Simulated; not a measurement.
# TiH: structure types compared, part 2 of 2

2 trial structures of TiH are relaxed, then compared.

DFT r2SCAN, scalar-relativistic, plane waves, PAW. The steps go on from the part before.

## 7. The relaxation (candidate B)

Input file input.yaml:

```yaml
crystal:
  lattice:
    - [0.0, 2.08969722, 2.08969722]
    - [2.08969722, 0.0, 2.08969722]
    - [2.08969722, 2.08969722, 0.0]
  atoms:
    - { symbol: Ti, position: [0.0, 0.0, 0.0] }
    - { symbol: H, position: [0.5, 0.5, 0.5] }
basis:
  ecutwfc: 500
kpoints:
  mp_grid: { grid: [22, 22, 22] }
hamiltonian:
  xc: r2scan
scf:
  occupations: { method: gaussian, width: 0.1 }
output:
  forces: true
  stress: true
  eigenvalues: true
relax:
  adjacent_minimum: "off"
  f_tol: 0.01
  max_steps: 80
  cell: { stress_tol: 0.05 }
```

Started as:

```bash
dft run input.yaml --threads 1 --pin off --max-ram 2560MiB --backend cpu --events-out ev --progress --plain --runs-dir out
```

Output:

```text
Warning: RAYON_NUM_THREADS=1 ignored (pool sized by the plan → 1); use --threads N
Engine: dft, x86_64-unknown-linux-gnu
Pseudopotentials: kind: paw
Pseudopotential: Ti, paw, valence charge 12, recommended cutoff 500 eV (meta_gga), Ti.paw
Pseudopotential: H, paw, valence charge 1, recommended cutoff 500 eV (meta_gga), H.paw
Functional definition: r2SCAN
  parameter k0 = 0.174
  parameter k1 = 0.065
  parameter a1 = 4.9479
  exchange = r2scan_x(k0 = k0, k1 = k1, a1 = a1)
  correlation = r2scan_c
Crystal: 2 atoms, lattice volume = 18.251 Å³
Basis set: ecut = 500 eV, 459 PW (Γ), exchange–correlation on 96×96×96 points (64 copies of the dense FFT grid, shifted against one another)
Bands: 11, of which v1, the nominal top of the filled ones, is band 7 counted from 1 (6 counted from 0)
Symmetry: 48 space group operations
Space group: Fm-3m (ITA 225), of the structure as read, at distance tolerance 2.6e-5 Å
k-points: 328 of 10648
Non-local potential: Ti, projectors of the file, l = 0: 3, l = 1: 2, l = 2: 3, l = 3: 1
Non-local potential: H, projectors of the file, l = 0: 2, l = 1: 1
PAW form: soft (Blöchl's): semilocal exchange-correlation on the pseudo side does not see the compensation charge
PAW frozen core: Ti, regenerated for the run's functional (the file was generated under x = pbe(κ = 0.804, μ = 0.2195149727645171), c = pbe(β = 0.06672455060314922))
PAW one-centre angular grid: Ti, 590 points (default); XC on 160 Gauss nodes
PAW one-centre angular grid: H, 302 points (default); XC on 160 Gauss nodes
Initial density: superposition of atomic densities (neutral atoms: chi_scale 0, normalization atom), corrected by the library's trained network
Initial wavefunctions: pseudopotential atomic-orbital guess
Functional: x = r2scan, c = r2scan; τ floored in thin density (d = 2e-4 eV/Å³)
SCF iter   1: F=—  HF=-2521.023358 eV  |F-HF|=—  |Δ(HF+E_count)|=         —  Δρ=1.60e-2  dr2=3.82e-2  dr2_τ=1.93e-2  ethr=1.77e-3  ⟨swp⟩=4.3  Hψ=18808  notcnv=0
preconditioner: auto → none  [metal: Δε(μ)=0.012 eV  Ē_g=7.173 eV  σ=0.100 eV  W_gap=0.07  n_scr=0 (ndim 8)  ℏωp=19.4 eV  f_vac=0.000  D(μ)=1.64/eV (n_scr^D=14)]
SCF iter   2: F=—  HF=-2521.060747 eV  |F-HF|=—  |Δ(HF+E_count)|=   3.74e-2  Δρ=7.18e-3  dr2=5.03e-3  dr2_τ=1.01e-3  ethr=2.94e-4  ⟨swp⟩=2.7  Hψ=9462  notcnv=0  defer=80
SCF iter   3: F=—  HF=-2521.060507 eV  |F-HF|=—  |Δ(HF+E_count)|=   2.40e-4  Δρ=3.61e-3  dr2=7.16e-4  dr2_τ=1.07e-4  ethr=3.87e-5  ⟨swp⟩=2.9  Hψ=6649  notcnv=0  defer=80
SCF iter   4: F=—  HF=-2521.061340 eV  |F-HF|=—  |Δ(HF+E_count)|=   8.33e-4  Δρ=2.52e-4  dr2=9.96e-6  dr2_τ=1.42e-6  ethr=5.51e-6  ⟨swp⟩=2.1  Hψ=4473  notcnv=0  defer=80
SCF iter   5: F=—  HF=-2521.061340 eV  |F-HF|=—  |Δ(HF+E_count)|=   3.79e-7  Δρ=8.00e-5  dr2=5.78e-7  dr2_τ=3.91e-8  ethr=7.66e-8  ⟨swp⟩=2.2  Hψ=4519  notcnv=0  defer=80
SCF iter   6: F=-2521.061341 eV  HF=-2521.061341 eV  |F-HF|=8.04e-9  |Δ(HF+E_count)|=   4.63e-7  Δρ=8.33e-6  dr2=6.23e-9  dr2_τ=4.31e-10  ethr=7.69e-10  ⟨swp⟩=5.7  Hψ=15789  notcnv=0
SCF 1 converged in 6 iterations: F = -2521.061341 eV  dr2 = 6.23e-9
relax step   1: F+E_penalty+E_count = -2521.06134087 eV  Δ(F+E_penalty+E_count) = +0.000e0 eV  max|allowed force component| = 7.313e-31 eV/Å  Δτ_max = 0.0000 Å  P = -0.598 GPa  Ω = 18.251 Å³  (6 SCF iters, dr2 threshold 1.00e-7 eV, accepted)
Crystal: 2 atoms, lattice volume = 18.107 Å³
Initial density: handed on by an earlier stage of this run
Initial wavefunctions: those handed on with the density
iter 1 solved again at ethr=6.19e-7 eV; its pass at ethr=3.10e-3 eV (dr2=8.05e-5 eV) is discarded
SCF iter   1: F=—  HF=-2521.060488 eV  |F-HF|=—  |Δ(HF+E_count)|=         —  Δρ=7.33e-4  dr2=8.72e-5  dr2_τ=4.76e-4  ethr=6.19e-7  ⟨swp⟩=2.0  Hψ=21920  notcnv=0
preconditioner: auto → none  [metal: Δε(μ)=0.002 eV  Ē_g=7.115 eV  σ=0.100 eV  W_gap=0.01  n_scr=0 (ndim 8)  ℏωp=19.5 eV  f_vac=0.000  D(μ)=1.65/eV (n_scr^D=14)]
SCF iter   2: F=—  HF=-2521.061449 eV  |F-HF|=—  |Δ(HF+E_count)|=   9.61e-4  Δρ=4.25e-4  dr2=1.98e-5  dr2_τ=2.38e-6  ethr=6.19e-7  ⟨swp⟩=2.0  Hψ=5749  notcnv=0
SCF iter   3: F=—  HF=-2521.061446 eV  |F-HF|=—  |Δ(HF+E_count)|=   2.76e-6  Δρ=1.92e-4  dr2=3.26e-6  dr2_τ=3.76e-7  ethr=1.52e-7  ⟨swp⟩=2.9  Hψ=5513  notcnv=0
SCF iter   4: F=-2521.061449 eV  HF=-2521.061449 eV  |F-HF|=6.37e-8  |Δ(HF+E_count)|=   2.22e-6  Δρ=4.01e-5  dr2=1.81e-7  dr2_τ=3.82e-9  ethr=1.54e-9  ⟨swp⟩=3.0  Hψ=13371  notcnv=0
SCF 2 converged in 4 iterations: F = -2521.061449 eV  dr2 = 1.81e-7
relax step   2: F+E_penalty+E_count = -2521.06144855 eV  Δ(F+E_penalty+E_count) = -1.077e-4 eV  max|allowed force component| = 4.026e-31 eV/Å  Δτ_max = 0.0000 Å  P = +0.578 GPa  Ω = 18.107 Å³  energy of the carried Pulay correction = +9.643e-5 eV  (4 SCF iters, dr2 threshold 2.00e-7 eV, accepted)
Crystal: 2 atoms, lattice volume = 18.177 Å³
iter 1 solved again at ethr=1.54e-7 eV; its pass at ethr=3.10e-3 eV (dr2=2.00e-5 eV) is discarded
SCF iter   1: F=—  HF=-2521.061292 eV  |F-HF|=—  |Δ(HF+E_count)|=         —  Δρ=3.65e-4  dr2=2.19e-5  dr2_τ=1.16e-4  ethr=1.54e-7  ⟨swp⟩=2.0  Hψ=22378  notcnv=0
preconditioner: auto → none  [metal: Δε(μ)=0.004 eV  Ē_g=7.078 eV  σ=0.100 eV  W_gap=0.02  n_scr=0 (ndim 8)  ℏωp=19.5 eV  f_vac=0.000  D(μ)=1.65/eV (n_scr^D=14)]
SCF iter   2: F=—  HF=-2521.061528 eV  |F-HF|=—  |Δ(HF+E_count)|=   2.35e-4  Δρ=2.21e-4  dr2=5.35e-6  dr2_τ=5.91e-7  ethr=1.54e-7  ⟨swp⟩=2.0  Hψ=5741  notcnv=0
SCF iter   3: F=—  HF=-2521.061527 eV  |F-HF|=—  |Δ(HF+E_count)|=   7.73e-7  Δρ=9.70e-5  dr2=8.73e-7  dr2_τ=1.02e-7  ethr=4.12e-8  ⟨swp⟩=2.9  Hψ=5531  notcnv=0
SCF iter   4: F=-2521.061528 eV  HF=-2521.061528 eV  |F-HF|=1.88e-8  |Δ(HF+E_count)|=   5.14e-7  Δρ=1.84e-5  dr2=3.86e-8  dr2_τ=6.73e-10  ethr=1.54e-9  ⟨swp⟩=5.0  Hψ=15539  notcnv=0
SCF 3 converged in 4 iterations: F = -2521.061528 eV  dr2 = 3.86e-8
relax step   3: F+E_penalty+E_count = -2521.06152754 eV  Δ(F+E_penalty+E_count) = -7.899e-5 eV  max|allowed force component| = 3.944e-31 eV/Å  Δτ_max = 0.0000 Å  P = -0.002 GPa  Ω = 18.177 Å³  energy of the carried Pulay correction = +4.912e-5 eV  (4 SCF iters, dr2 threshold 2.00e-7 eV, accepted)
Initial wavefunctions: pseudopotential atomic-orbital guess (no wavefunctions were taken with the density)
iter 1 solved again at ethr=3.25e-9 eV; its pass at ethr=3.10e-3 eV (dr2=4.22e-7 eV) is discarded
SCF iter   1: F=—  HF=-2521.061480 eV  |F-HF|=—  |Δ(HF+E_count)|=         —  Δρ=2.02e-5  dr2=3.92e-8  dr2_τ=2.18e-8  ethr=3.25e-9  ⟨swp⟩=3.0  Hψ=28427  notcnv=0
preconditioner: auto → none  [metal: Δε(μ)=0.003 eV  Ē_g=7.083 eV  σ=0.100 eV  W_gap=0.02  n_scr=0 (ndim 8)  ℏωp=19.5 eV  f_vac=0.000  D(μ)=1.65/eV (n_scr^D=14)]
SCF iter   2: F=—  HF=-2521.061480 eV  |F-HF|=—  |Δ(HF+E_count)|=   5.58e-9  Δρ=7.09e-6  dr2=6.17e-9  dr2_τ=8.57e-10  ethr=3.01e-10  ⟨swp⟩=2.9  Hψ=5761  notcnv=0
SCF iter   3: F=—  HF=-2521.061480 eV  |F-HF|=—  |Δ(HF+E_count)|=  5.16e-10  Δρ=2.85e-6  dr2=7.72e-10  dr2_τ=1.25e-10  ethr=4.75e-11  ⟨swp⟩=2.0  Hψ=4363  notcnv=0
SCF iter   4: F=—  HF=-2521.061480 eV  |F-HF|=—  |Δ(HF+E_count)|=  9.69e-11  Δρ=7.73e-7  dr2=2.84e-11  dr2_τ=1.26e-11  ethr=5.94e-12  ⟨swp⟩=2.0  Hψ=5453  notcnv=0
SCF iter   5: F=-2521.061480 eV  HF=-2521.061480 eV  |F-HF|=0.00e0  |Δ(HF+E_count)|=  6.37e-11  Δρ=6.22e-8  dr2=2.34e-13  dr2_τ=1.14e-13  ethr=1.00e-12  ⟨swp⟩=4.8  Hψ=11805  notcnv=0
SCF 4 converged in 5 iterations: F = -2521.061480 eV  dr2 = 2.34e-13
relax step   4: F+E_penalty+E_count = -2521.06148017 eV  Δ(F+E_penalty+E_count) = +4.737e-5 eV  max|allowed force component| = 2.547e-31 eV/Å  Δτ_max = 0.0000 Å  P = -0.004 GPa  Ω = 18.177 Å³  stress off target by 4.29e-3 GPa  SCF on the basis re-selected at this cell (its energy is not comparable with the rows above)  (5 SCF iters)
basis re-selected at this cell: Δ(F+E_penalty+E_count) = +4.737e-5 eV, ΔP = -0.002 GPa vs the last step (what re-selecting the basis moved, of the pressure what is left beyond the Pulay correction that the steps carried, after the strain that the cell walked since its last selection, with what the two solves' SCF thresholds leave and, on support functions, any second-order correction that the steps lacked; it is no measure of the basis error at this ecutwfc). This SCF's stress stands 4.29e-3 GPa from its target on what of the cell is left free (relax.cell.stress_tol is 5.00e-2 GPa) and its largest allowed force component is 2.55e-31 eV/Å (relax.f_tol is 1.00e-2 eV/Å): within both
SCF converged after 5 iterations
Free energy (F): -2521.061480 eV
Harris-Foulkes:  -2521.061480 eV  (|F-HF|=0.00e0)
Internal energy: -2521.053227 eV  (E = F + TS)
E sigma→0 (E₀):  -2521.057354 eV
Entropy (-TS):   -0.008253 eV (-4.126 meV/atom)
Fermi energy:    13.807034 eV
--- Per-component energies (eV) ---
  E_band       = -161.329063
  E_kinetic    = 288.568547
  E_local      = -791.290188  (includes V_loc(G=0)·N_el)
  E_nonlocal   = 9.094925
  E_hartree    = 325.580065
  E_xc         = -103.147319
  E_vxc        = -147.254984  (∫ρ·V_xc dr)
  E_paw        = -1057.695645  (= ΣΔE_a)
  E_vpaw       = -181.445079  (= ΣTr[D̂ρ^β])
  E_aug_tail   = -0.000288  (compensation charges beyond the density's cutoff)
  E_vtau       = 9.837862  (kinetic-family band-sum trace: ∫τ·v_τ [+ j·A + Jᵃ·Aᵃ] dr)
  E_ewald      = -1191.909867
  E_core_change = -0.253457  (= ΣΔE_core)
  E_smearing   = -0.008253  (= −TS)
  E_closure    = -0.000000  (closes the sum)
  Σ components = -2521.061480   (vs F -2521.061480, Δ=0.00e0)
--- Forces (eV/Å), atoms counted from 1 ---
  atom   1  Ti    -0.00000000     0.00000000    -0.00000000
  atom   2  H      0.00000000     0.00000000     0.00000000
  max |Σ_I F_I| component: 2.79e-31 eV/Å
--- Stress (GPa, compression-positive) ---
       -0.004290       0.000000      -0.000000
        0.000000      -0.004290       0.000000
       -0.000000      -0.000000      -0.004290
  P = ⅓ Tr σ = -0.0043 GPa (-0.043 kbar)
--- Band table (eV; the first three rows and the last of 328) ---
  k-point 0: bands = ["-45.2883", "-20.1591", "-20.1591", "-20.1591", "3.6340", "14.5135", "14.5135", "14.5135", "16.3340", "16.3340", "24.7975"]
  k-point 1: bands = ["-45.2860", "-20.1730", "-20.1607", "-20.1607", "3.6948", "14.4634", "14.5379", "14.5379", "16.3102", "16.3102", "24.5250"]
  k-point 2: bands = ["-45.2794", "-20.2135", "-20.1655", "-20.1655", "3.8749", "14.3158", "14.6042", "14.6042", "16.2486", "16.2486", "23.8588"]
  k-point 327: bands = ["-45.1388", "-20.5935", "-20.5408", "-20.3963", "7.3290", "12.6960", "13.0957", "15.6311", "17.5593", "20.1007", "20.8321"]
--- Relaxed structure (3 steps of the walk, 3 accepted, 1 SCFs on fresh bases) ---
  F+E_penalty+E_count = -2521.06148017 eV   max|allowed force component| = 2.547e-31 eV/Å   (the final SCF, on the basis selected at the relaxed cell)
  cell:  # Å, volume = 18.1774 Å³
    - [-1.5923037602798727e-35, 2.0868941116809663, 2.0868941116809663]
    - [2.0868941116809663, 1.9107645123358464e-35, 2.0868941116809663]
    - [2.0868941116809663, 2.0868941116809663, -8.518825117497314e-35]
  atoms:
    - { symbol: Ti, position: [-2.7188417414357304e-38, 2.718841741435389e-38, 4.03138603040575e-38] }
    - { symbol: H, position: [0.5, 0.5, 0.5] }
```

Run time: 17 s. Hardware: 1 thread of Intel Xeon 6975P-C (Granite Rapids), shared host; peak memory 0.51 GiB.

Step by step:

```
step  E - E(step 1) (eV/cell)  largest force component (eV/Å)  pressure (GPa)  volume (Å³)
   1                   0.0000                          0.0000           -0.60        18.25
   2                  -0.0001                          0.0000            0.58        18.11
   3                  -0.0002                          0.0000            0.00        18.18
   4                  -0.0001                          0.0000            0.00        18.18
```

Step 1 is the start. Step 4 repeats the geometry before it on a plane-wave basis chosen anew for that cell, so its energy need not be comparable with the rows above.

Lengths and angles in the start's conventional setting:

|  | before | after | change |
| --- | --- | --- | --- |
| a (Å) | 4.179 | 4.174 | -0.1 % |
| b (Å) | 4.179 | 4.174 | -0.1 % |
| c (Å) | 4.179 | 4.174 | -0.1 % |
| volume (Å³/atom) | 9.13 | 9.09 | -0.4 % |
| shortest distance (Å) | 2.090 | 2.087 | -0.1 % |
| space group (0.01 Å) | Fm-3m | Fm-3m | same |

Forces and stress were held to the start's 48 operations: a distortion of lower symmetry was not tested.

## 8. A further run, with the input changed

Input file input.yaml:

```yaml
crystal:
  lattice:
    - [0.0, 3.94365827, 3.94365827]
    - [3.94365827, 0.0, 3.94365827]
    - [3.94365827, 3.94365827, 0.0]
  atoms:
    - { symbol: Ti, position: [0.0, 0.0, 0.0] }
    - { symbol: H, position: [0.5, 0.5, 0.5] }
basis:
  ecutwfc: 500
kpoints:
  mp_grid: { grid: [22, 22, 22] }
hamiltonian:
  xc: r2scan
scf:
  occupations: { method: gaussian, width: 0.1 }
  max_iter: 80
output:
  forces: true
  eigenvalues: true
  stress: true
```

Started as:

```bash
dft run input.yaml --threads 1 --pin off --max-ram 2560MiB --backend cpu --events-out ev --progress --plain --runs-dir out
```

Output, cut to the lines that bear on the results:

```text
Warning: RAYON_NUM_THREADS=1 ignored (pool sized by the plan → 1); use --threads N
[...]
[... 4 set-up lines as earlier in the session ...]
[...]
Crystal: 2 atoms, lattice volume = 122.667 Å³
Basis set: ecut = 500 eV, 3119 PW (Γ), exchange–correlation on 180×180×180 points (64 copies of the dense FFT grid, shifted against one another)
Bands: 11, of which v1, the nominal top of the filled ones, is band 7 counted from 1 (6 counted from 0)
[... 1 set-up line as earlier in the session ...]
Space group: Fm-3m (ITA 225), of the structure as read, at distance tolerance 5.0e-5 Å
k-points: 328 of 10648
[...]
SCF iter   1: F=—  HF=-2511.985169 eV  |F-HF|=—  |Δ(HF+E_count)|=         —  Δρ=1.38e-2  dr2=7.14e-2  dr2_τ=1.50e-2  ethr=1.77e-3  ⟨swp⟩=4.2  Hψ=17620  notcnv=0
[...]
SCF iter   9: F=-2512.188789 eV  HF=-2512.188789 eV  |F-HF|=3.50e-8  |Δ(HF+E_count)|=   1.83e-7  Δρ=7.39e-6  dr2=6.93e-8  dr2_τ=2.84e-9  ethr=7.69e-10  ⟨swp⟩=5.0  Hψ=15751  notcnv=0
[...]
SCF converged after 9 iterations
Free energy (F): -2512.188789 eV
[...]
E sigma→0 (E₀):  -2512.139510 eV
Entropy (-TS):   -0.098557 eV (-49.279 meV/atom)
Fermi energy:    -0.761848 eV
[...]
--- Forces (eV/Å), atoms counted from 1 ---
  atom   1  Ti    -0.00000000     0.00000000     0.00000000
  atom   2  H      0.00000000     0.00000000     0.00000000
[...]
--- Stress (GPa, compression-positive) ---
       -4.436823       0.000000       0.000000
        0.000000      -4.436823       0.000000
       -0.000000      -0.000000      -4.436823
  P = ⅓ Tr σ = -4.4368 GPa (-44.368 kbar)
--- Band table (eV; the first three rows and the last of 328) ---
  k-point 0: bands = ["-61.0568", "-36.3257", "-36.3257", "-36.3257", "-3.3729", "-0.7717", "-0.7717", "-0.7717", "-0.1341", "-0.1341", "0.2553"]
[...]
```

It took 24 s on 1 thread of Intel Xeon 6975P-C (Granite Rapids), shared host; peak memory 1.1 GiB.

## 9. A look at that input

This run ends as converged. That alone doesn't make the input a sound one.

Lengths in bohr were typed where ångström are read, so every distance is 1.89 times too long and the bonds are broken. The shortest distance in the input is 3.94 Å, between atoms 1 (Ti) and 2 (H).

The cure: divide the lengths by 1.8897.

| run | ending | energy change | pressure (GPa) | gap (eV) | force (eV/Å) | cycles | time |
| --- | --- | --- | --- | --- | --- | --- | --- |
| step 7 | converged | 0 | 0.0 | 0.00 | 0.00 | - | 17 s |
| altered | converged | +4.44 eV/atom | -4.4 | 0.00 | 0.00 | 9 | 24 s |

Changing the structure moves the energy by +4.44 eV/atom, and the pressure goes from 0.0 to -4.4 GPa.

## 10. Ranking

What follows sums up all 2 parts.

Formation energies count from the elements, computed with the same settings in runs not shown here.

| candidate | start | space group at the end | atoms | volume (Å³/atom) | energy above the lowest (meV/atom) | gap on the mesh (eV) | formation energy (eV/atom) |
| --- | --- | --- | --- | --- | --- | --- | --- |
| A | structure listed in a database for this formula (P4_2/mmc, No. 131) | P4_2/mmc | 4 | 9.90 | 0.0 | 0.00 | -0.428 |
| B | structure listed in a database for this formula (Fm-3m, No. 225) | Fm-3m | 2 | 9.09 | 56.8 | 0.00 | -0.371 |

A (P4_2/mmc) is lowest, 57 meV/atom under B. Other structures, not tried here, may lie lower. With -0.43 eV/atom the lowest lies under the elements, which doesn't yet make it stable against other compounds of them.
